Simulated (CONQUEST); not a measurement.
## AlAs under changes of volume

One of the cells (22.675 Å³/atom); the others are scaled copies at fixed shape and fractional positions:

```
As Al
1.0
     4.00279    0.00000    0.00000
     0.00000    4.00279    0.00000
     0.00000    0.00000    5.66080
As Al
2 2
Direct
  0.00000 0.50000 0.25000
  0.50000 0.00000 0.75000
  0.00000 0.00000 0.00000
  0.50000 0.50000 0.50000
```

* Program: CONQUEST 1.3
* Functional: PBE
* Potentials or basis: PseudoDojo NC PBE, SZP, grid of 40 × 40 × 60 points
* k mesh: 7 × 7 × 5
* Occupations: fermi-dirac, width 0.05 eV
* Spin: no spin polarisation

```tsv
volume (Å³/atom)	energy over the lowest point (meV/atom)	pressure (GPa)	gap on the mesh (eV)
21.314	114.49	12.5	1.42
21.768	82.17	10.2	1.46
22.221	55.97	8.3	1.50
22.675	35.39	6.4	1.53
23.128	19.46	4.9	1.57
23.582	?	?	?
24.035	0.00	2.0	1.63
```

Task: What does the run at 23.582 Å³/atom give?

Result: Energy over the lowest point 7.67 meV/atom; pressure 3.4 GPa; gap on the mesh 1.60 eV.

Worked out: A Birch-Murnaghan fit of order 3 (a polynomial in V^(-2/3)) to the other rows has no minimum within the range. It gives 7.86 meV/atom at 23.582 Å³/atom, against the run's 7.67, and -dE/dV = 3.4 GPa, against 3.4. A straight line through the other rows of the gap, of slope 1.75 eV per unit of ln V, gives 1.60 eV, against the run's 1.60.

Energies are extrapolated to zero smearing.

Caveats: the atomic basis is small; an odd mesh through Γ misses points on the zone boundary, where band edges often lie; the basis of atomic orbitals isn't converged, which shifts pressures, moduli and gaps; the run breaks the cell's symmetry a little. Spin-orbit coupling on As is left out.

Run times: 7 timed runs behind this (PBE equation of state) needed 30 to 35 s of wall time each (median 34 s), on one thread of Intel Xeon Platinum 8488C (Sapphire Rapids). Launch command: `Conquest`. The hosts were shared, so the times are rough.
